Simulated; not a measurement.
The system is SiO2.

```xyz
9
Lattice="4.9150 0.0000 0.0000 -2.4575 4.2565 0.0000 0.0000 0.0000 5.4313" Properties=species:S:1:pos:R:3 pbc="T T T"
Si    2.3047    0.0000    1.8104
Si   -1.1523    1.9959    3.6209
Si    1.3051    2.2606    0.0000
O     2.7648    2.4969    4.7892
O     3.2374    0.6137    2.9788
O     1.3702    1.1459    1.1683
O    -1.0873    3.1105    2.4525
O     0.7800    3.6428    0.6421
O     0.3073    1.7596    4.2630
```

The cell comes from a database or a generator and needn't be the stable form of this composition.

```yaml
Program: an electronic-structure code
Task: relaxation of cell and atoms
Functional: RPBE
Potentials_or_basis: built-in PAW
Cutoff: "420 eV (not typed: the program's choice for these potentials)"
k_mesh: 6 × 6 × 5
Occupations: fermi-dirac, width 0.05 eV
Spin: no spin polarisation
```

At the start: volume 12.63 Å³/atom.

How do energy, volume and symmetry change on relaxing?

It ends after 10 steps and the volume is 13.96 Å³/atom (+10.6 %); space group P3_121 (No. 152, to 0.05 Å).

The path:
```
step  energy change (eV)  largest force (eV/Å)  volume (Å³)
   1              0.0000                0.4097       113.63
   2             -0.1012                0.1895       116.64
   3             -0.1343                0.0867       120.10
   4             -0.1431                0.0558       122.54
   5             -0.1437                0.0311       123.47
   6             -0.1444                0.0029       123.30
   7             -0.1957                0.0029       123.30
   8             -0.1952                0.0039       124.94
   9             -0.1936                0.0107       125.62
  10             -0.2015                0.0106       125.62
```

Final structure:
```xyz
9
Lattice="5.0975 0.0000 0.0000 -2.5488 4.4146 0.0000 0.0000 0.0000 5.5821" Properties=species:S:1:pos:R:3 pbc="T T T"
Si    2.4708    0.0000    1.8607
Si   -1.2354    2.1398    3.7214
Si    1.3133    2.2748    0.0000
O     2.7138    2.5783    4.7990
O     3.4247    0.7751    2.9383
O     1.5077    1.0611    1.0776
O    -1.0411    3.3535    2.6438
O     0.8760    3.6394    0.7831
O     0.1651    1.8362    4.5045
```

Caveat: the plane-wave basis is chosen anew once the cell has moved, so the energies of steps on either side of that aren't comparable; the pressure holds a Pulay correction of +0.5 GPa for the finite cutoff; the PAW data sets come from PBE, with cores solved anew for the run's functional, which leaves a small shift of forces and pressure.

Timing: the RPBE cell relaxation behind this (9 atoms in its input) took 16 s of wall time on 4 threads of Intel Xeon 6975P-C (Granite Rapids), with a peak memory of 0.5 GiB. Launch command: `dft run input.yaml --threads 4 --pin off --max-ram 11264MiB --backend cpu --events-out ev --progress --plain --runs-dir out`. The host was shared with other jobs. The program was a development build.
